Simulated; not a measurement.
**Band structure of YbP**

```
CELL_PARAMETERS angstrom
0.00000 2.77575 2.77575
2.77575 0.00000 2.77575
2.77575 2.77575 0.00000
ATOMIC_POSITIONS crystal
Yb 0.50000 0.50000 0.50000
P 0.00000 0.00000 0.00000
```

Atom numbers follow the list: Yb1, P2.

The cell is COD entry 1539819, as deposited and not checked against the literature; nothing was relaxed.

Where the f shell is localised, expect the real compound to differ from this run without U.

Spin–orbit coupling is left out, though it moves levels of the heavy atoms by tenths of an eV or more.

The calculation used an electronic-structure code, DFT, r2SCAN, all-electron LAPW, scalar-relativistic.

The runs use a Γ-centred 13×13×13 k mesh, Fermi–Dirac smearing of 0.03 eV, basis error target 0.25 meV/atom, no spin polarisation.

Points in fractions of the reciprocal vectors of this cell: Γ (0, 0, 0), X (0.5, 0, 0.5), U (0.625, 0.25, 0.625), K (0.375, 0.375, 0.75), L (0.5, 0.5, 0.5), W (0.5, 0.25, 0.75). The path joins them by straight lines in the order Γ–X–U–K–Γ–L–W–X; legs that retrace an earlier one aren't tabulated. Energies are in eV from the Fermi level.

Problem. Is there a gap?

Solution. none: with an odd electron count and no spin polarisation the bands can't all be full, a metal in this set-up (spin order or a larger cell could open a gap).

Problem. List the levels between -20 and 4 eV at the symmetry points.

Solution. 
Γ: -10.81, -0.81 (×3), -0.37, -0.36 (×3), 1.47 (×3), 3.12 (×3)
X: -9.44, -2.38, -0.98 (×2), -0.41, -0.40, -0.39 (×2), -0.30, 0.40 (×2), 0.79
U: -9.16, -2.39, -2.18, -1.16, -0.42, -0.40, -0.39 (×2), -0.38, -0.30, -0.09, 2.86
K: -9.16, -2.39, -2.18, -1.16, -0.42, -0.40, -0.39 (×2), -0.38, -0.30, -0.09, 2.86
L: -8.85, -4.19, -1.42 (×2), -0.43 (×2), -0.42, -0.39 (×2), -0.35, -0.30
W: -9.12, -2.05, -1.93 (×2), -0.41 (×2), -0.39 (×2), -0.37, -0.30, -0.25

Run time: the run behind this (2 atoms in its input) needed 50 s of wall time on one thread (processor not recorded). The program was a development build.
